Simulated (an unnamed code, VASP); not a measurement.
**Two plane-wave programs on Al2Ru**

```
Ru Al
1.0
    -1.56042    1.56042    4.22181
     1.56042   -1.56042    4.22181
     1.56042    1.56042   -4.22181
Ru Al
1 2
Direct
  0.00000 0.00000 0.00000
  0.34080 0.34080 0.00000
  0.65920 0.65920 0.00000
```

The cell comes from a database or a generator and needn't be the stable form of this composition.

Alike in both runs: task single point; functional PBE; k mesh 12 × 12 × 12; occupations gaussian, width 0.1 eV; no spin polarisation.

|  | VASP | unnamed code |
| --- | --- | --- |
| version | VASP 6.6.1 | unnamed code |
| potentials or method | VASP PAW PBE potentials, release 64 (Ru, Al) | unnamed-code PAW |
| plane-wave cutoff (eV) | 500 | 420 |
| valence electrons in the cell | 14 | 22 |

```csv
,VASP,unnamed code,unnamed code less VASP
gap on the k mesh at the Fermi level (eV),none,none,-
pressure (GPa),4.0,4.0,+0.03
largest component of the traceless stress (GPa),0.52,0.56,+0.043
rms of the force components (eV/Å),0.031,0.026,-0.0049
```

Atom by atom the forces differ by 0.005 eV/Å (rms over components). A gap of «none» marks a metal or a gap that the smearing closes. The two sets of potentials don't hold the same shells in valence.

Time and hardware:

|  | VASP | unnamed code |
| --- | --- | --- |
| wall time | not given | 3 s |
| run on | 1 core | 2 threads |
| processor | Intel Xeon Platinum 8375C (Ice Lake) | Arm Neoverse V1 |
| launch command | `python run.py` | `dft run input.yaml --threads 2 --pin off --max-ram 5632MiB --backend cpu --events-out ev --progress --plain --runs-dir out` |

Each run was timed once on a host shared with other jobs, which can slow it. A run may also have computed things that aren't shown. The unnamed code was a development build. These times show the scale of the cost.
